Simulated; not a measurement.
Write the native input for the program that does the following.

```yaml
Task: single point
Functional: PBE
Potentials_or_basis: built-in PAW
Cutoff: "420 eV (not typed: the program's choice for these potentials)"
k_mesh: 10 × 10 × 5
Occupations: fermi-dirac, width 0.05 eV
Spin: no spin polarisation
```

Crystal: AlGaN2.

```
CELL_PARAMETERS angstrom
3.14528 0.00000 0.00000
-1.57264 2.72389 0.00000
0.00000 0.00000 5.09689
ATOMIC_POSITIONS crystal
Ga 0.66667 0.33333 0.49717
Al 0.00000 0.00000 0.99926
N 0.00000 0.00000 0.62816
N 0.66667 0.33333 0.11180
```

The cell comes from a database or a generator and needn't be the stable form of this composition.

These files were run (other wordings do the same):

input.yaml

```yaml
crystal:
  lattice:
    - [3.1452826441, 0.0, 0.0]
    - [-1.572641322, 2.7238946718, 0.0]
    - [0.0, 0.0, 5.09689373]
  atoms:
    - { symbol: Ga, position: [0.6666666667, 0.3333333333, 0.49717421] }
    - { symbol: Al, position: [0.0, 0.0, 0.99926377] }
    - { symbol: "N", position: [0.0, 0.0, 0.62815839] }
    - { symbol: "N", position: [0.6666666667, 0.3333333333, 0.11180364] }
hamiltonian:
  xc: pbe
  pseudopotentials: { kind: paw }
kpoints:
  mp_grid: { grid: [10, 10, 5] }
scf:
  occupations: { method: fermi_dirac, width: 0.05 }
output:
  forces: true
  stress: true
  eigenvalues: true
```

Potentials or basis: built-in PAW.

Command:

```bash
$ dft run input.yaml --threads 2 --pin off --max-ram 5120MiB --backend cpu --events-out ev --progress --plain --runs-dir out
```

Results of the run:

```json
{
  "Pressure": "5.0 GPa",
  "Largest force": "0.027 eV/Å",
  "Band gap on the k mesh": "2.88 eV, direct"
}
```

Caveat: odd divisions of the mesh miss points on the zone boundary, where band edges often lie, so the gap on the mesh can be too wide; the pressure holds a Pulay correction of +0.5 GPa for the finite cutoff.

Run time: 2.8 s on 2 threads of Intel(R) Xeon(R) Processor @ 2.70GHz, with other jobs on the host, peak memory 0.38 GiB.
